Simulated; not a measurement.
## Does relaxation matter for the field gradients of Si3N4 with arsenic replacing N?

Start: a supercell of Si3N4 (space group P6_3/m) built from a COD entry (perhaps calculated rather than measured), with all atoms left at the host's positions.

Space group P-6 (No. 174); a = 7.6044, c = 8.7189 Å, γ = 120.00°.

| site | Wyckoff | site symmetry | x | y | z |
| --- | --- | --- | --- | --- | --- |
| Si1 | 3j | m.. | 0.7685 | 0.1746 | 0.0000 |
| Si2 | 6l | 1 | 0.7685 | 0.1746 | 0.3333 |
| Si4 | 6l | 1 | 0.5939 | 0.7685 | 0.1667 |
| Si5 | 3k | m.. | 0.5939 | 0.7685 | 0.5000 |
| N19 | 3j | m.. | 0.0305 | 0.3302 | 0.0000 |
| N20 | 6l | 1 | 0.0305 | 0.3302 | 0.3333 |
| N22 | 6l | 1 | 0.7003 | 0.0305 | 0.1667 |
| N23 | 3k | m.. | 0.7003 | 0.0305 | 0.5000 |
| As | 1e | -6.. | 0.6667 | 0.3333 | 0.0000 |
| N38 | 2i | 3.. | 0.6667 | 0.3333 | 0.3333 |
| N40 | 2h | 3.. | 0.3333 | 0.6667 | 0.1667 |
| N41 | 1d | -6.. | 0.3333 | 0.6667 | 0.5000 |

One atom of each set is listed.

The numbers come from a DFT calculation (PBE, plane waves and PAW, scalar-relativistic, 420 eV cutoff, Γ-centred 3×3×2 k-points, Fermi–Dirac smearing 0.01 eV).

The largest force at the start is 21 eV/Å. Relaxing the ions at fixed cell moves them by 0.385 Å at most (atom 13, Si) and 0.147 Å rms.

```tsv
site	moved (Å)	first shell before	first shell after	V_zz before (10²¹ V/m²)	η before
Si1	0.385	1 As at 1.73 Å, 3 N at 1.74 Å	3 N at 1.71–1.73 Å, 1 As at 2.11 Å	-6.56	0.29
Si2	0.026	4 N at 1.73–1.74 Å	4 N at 1.73–1.74 Å	0.93	0.30
Si4	0.071	4 N at 1.73–1.74 Å	4 N at 1.71–1.72 Å	0.96	0.40
Si5	0.042	4 N at 1.73–1.74 Å	4 N at 1.72–1.74 Å	0.98	0.40
N19	0.118	3 Si at 1.74 Å	3 Si at 1.71–1.72 Å	-4.76	0.15
N20	0.133	3 Si at 1.74 Å	3 Si at 1.72–1.73 Å	-4.91	0.07
N22	0.205	3 Si at 1.74 Å	3 Si at 1.71–1.73 Å	-4.69	0.14
N23	0.077	3 Si at 1.74 Å	3 Si at 1.74 Å	-4.94	0.06
As	0.000	3 Si at 1.73 Å	3 Si at 2.11 Å	6.77	0.00
N38	0.061	3 Si at 1.73 Å	3 Si at 1.73 Å	-4.97	0.00
```

**Question.** What are V_zz and η after the relaxation?

**Answer.** 

| site | V_zz after | η after | change of V_zz |
| --- | --- | --- | --- |
| Si1 | -1.39 | 0.74 | – |
| Si2 | -1.60 | 0.69 | – |
| Si4 | 1.72 | 0.02 | +0.76 |
| Si5 | 0.70 | 0.56 | -0.28 |
| N19 | -4.33 | 0.24 | +0.43 |
| N20 | -4.86 | 0.13 | +0.05 |
| N22 | -4.31 | 0.39 | +0.38 |
| N23 | -4.81 | 0.07 | +0.13 |
| As | -15.60 | 0.00 | -22.37 |
| N38 | -5.23 | 0.00 | -0.26 |

The largest change of V_zz along a kept axis is on As, from 6.77 to -15.60. In per cent, |V_zz| changes by -29 to +79 on Si, -9 to +5 on N (all sites that start above 0.5, bar those whose gradient vanishes or changes sign or whose main axis turns by over 40°). Where |V_zz| stays above 0.1 and the axes keep their order, η moves most on Si4, from 0.40 to 0.02. V_zz changes sign on As (same axis). On Si1, Si2 the largest principal value lies along another axis in the second run, so the two V_zz can't be compared directly. The table leaves out 2 of the 12 sites, with |V_zz| up to 5.02; their tensors move by 0.28 at most along any direction. The statements above cover all sites. The host's own positions weren't relaxed first, so part of the change far from the defect can be the host's relaxation.

The defect repeats with the cell of 42 atoms, so it feels its images: sites between two images don't show the values beside a lone defect, and zeros or small values of η there can come from the images' arrangement. N and Si carry a gradient in the pure host already, so the values there aren't the defect's effect alone.
Before: The cell keeps the host's lattice, where the PBE pressure is 22 GPa. The neighbours have not yet relaxed around the defect (largest force 21 eV/Å), so the values at and beside it are those of a strained start, not of the defect in a real crystal.
After: The relaxation keeps the site symmetry -6 of the start, so the impurity can't leave its site; a start off the site could end lower. The cell keeps the host's lattice, where the PBE pressure is 14 GPa.

Cost: of two timed runs behind this (inputs of 42 atoms), the shorter took 80 s of wall time and the longer 4.2 min, on one thread of Arm Neoverse V2. Launch command: `dft run input.yaml --threads 1 --pin off --max-ram 3072MiB --backend cpu --events-out ev --progress --plain --runs-dir out`. The machines were shared, and the program was a development build.
